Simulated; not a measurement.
Relaxed bulk ZnS:

```cif
data_structure
_symmetry_space_group_name_H-M 'F-43m'
_symmetry_Int_Tables_number 216
_cell_length_a 5.3565
_cell_length_b 5.3565
_cell_length_c 5.3565
_cell_angle_alpha 90.000
_cell_angle_beta 90.000
_cell_angle_gamma 90.000
_cell_volume 153.69
loop_
_atom_site_label
_atom_site_type_symbol
_atom_site_symmetry_multiplicity
_atom_site_Wyckoff_symbol
_atom_site_fract_x
_atom_site_fract_y
_atom_site_fract_z
_atom_site_occupancy
Zn1 Zn 4 a 0.00000 0.00000 0.00000 1
S1 S 4 c 0.25000 0.25000 0.25000 1
```

Miller indices refer to the conventional cell of F-43m (No. 216), a = 5.357 Å, b = 5.357 Å, c = 5.357 Å, α = 90.00°, β = 90.00°, γ = 90.00°. The bulk's gap is 2.09 eV.

The (100) slab of 11 planes, 13.4 Å thick with 15 Å of vacuum as cut; outer planes S (top) and S (bottom).

All numbers below come from an electronic-structure code, DFT PBEsol, scalar-relativistic, plane waves, PAW. Settings: cutoff 420 eV, Γ-centred mesh 7×7×1 on the computed 11-atom cell, Gaussian smearing of 0.05 eV; no spin polarisation. The cell repeats along c with a dipole correction in the vacuum.

The slab isn't stoichiometric (Zn5S6), so its surface energy depends on the chemical potentials; it is given with the excess atoms taken from the element's standard state, a limit at which the compound may itself be unstable, so the figure can be too low. This cut of an insulator is polar or leaves open shells, so the slab is metallic here; real surfaces compensate by reconstruction or adsorbates.

Results for the relaxed slab:

* Surface energy with the excess atoms taken from the elements: 1.59 J/m²
* Gap of the slab on the mesh: none (metal or semimetal)
* Work function: 7.12 eV

Relaxation lowers the energy by 0.025 J/m² a face; the largest move is 0.050 Å.

```
plane (bottom to top) atoms spacing to next, bulk (Å) relaxed (Å) change (%)
                    1      S                      1.339        1.251        -6.6
                    2     Zn                      1.339        1.406        +5.0
                    3      S                      1.339        1.301        -2.8
                    4     Zn                      1.339        1.354        +1.1
                    5      S                      1.339        1.333        -0.4
                    6     Zn                      1.339        1.333        -0.4
                    7      S                      1.339        1.354        +1.1
                    8     Zn                      1.339        1.301        -2.8
                    9      S                      1.339        1.406        +5.0
                   10     Zn                      1.339        1.251        -6.6
                   11      S
```

Spin polarisation was left out, and a magnetic state may lie lower.

Time and hardware: 6 of the runs behind this (inputs of 2 to 32 atoms) needed 0.83 to 85 s of wall time each (median 6.4 s), on 1 to 8 threads of various AMD EPYC, Arm Neoverse and Intel Xeon processors (where recorded). Among them: PBEsol cell relaxation (2 atoms), 8.5 s on 2 threads; PBEsol single point (2 runs, 2 to 11 atoms), 1.9 to 21 s each on one thread; PBEsol relaxation (11 atoms), 85 s on one thread. Launch command of the longest: `dft run input.yaml --threads 1 --pin off --max-ram 2560MiB --backend cpu --events-out ev --progress --plain --runs-dir out`. Each time covers all that its run computed. Some hosts were shared, and the program was a development build.
